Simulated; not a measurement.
What DFT gives for PbBrF

```
Pb F Br
1.0
     4.21843    0.00000    0.00000
     0.00000    4.21843    0.00000
     0.00000    0.00000    7.65978
Pb F Br
2 2 2
Direct
  0.00000 0.50000 0.19500
  0.50000 0.00000 0.80500
  0.00000 0.00000 0.00000
  0.50000 0.50000 0.00000
  0.00000 0.50000 0.65000
  0.50000 0.00000 0.35000
```

Method: PBE, no spin polarisation; PAW, plane waves to 420 eV, 6×6×4 Γ-centred mesh, gaussian occupations (width 0.0204 eV), atoms fixed.

Q: What is the formation energy?

A: -1.66 eV an atom against the elements' usual phases (free molecules for gases, crystals otherwise, with no correction for O₂ or N₂), so it is bound against them; other compounds may still compete. Relaxing would lower it.

Q: Which orbitals make up the band edges?

A: Within 0.7 eV of the edges, the states project mainly on Br p (82 %) below the gap and on Pb p (80 %) above it.

Q: What do density and ELF say about some of the short contacts?

A: Pb–F at 2.58 Å: least valence density 0.22 e/Å³ and ELF 0.11 there, a closed-shell (ionic or weak) contact. F–F at 2.98 Å: least valence density 0.06 e/Å³ and ELF 0.02 there, a closed-shell (ionic or weak) contact. Br–Pb at 3.21 Å: least valence density 0.15 e/Å³ and ELF 0.15 there, a closed-shell (ionic or weak) contact. Both are smooth PAW fields, read partly inside the augmentation spheres.

Q: What is the band gap?

A: The gap is 2.62 eV, direct at the points sampled.

Origin: a database entry at a rescaled volume. Caveats: no spin-orbit coupling, which can shift this gap by tenths of an eV.

The run behind this (6 atoms in its input) needed 37 s on one thread (processor not recorded). The program was a development build.
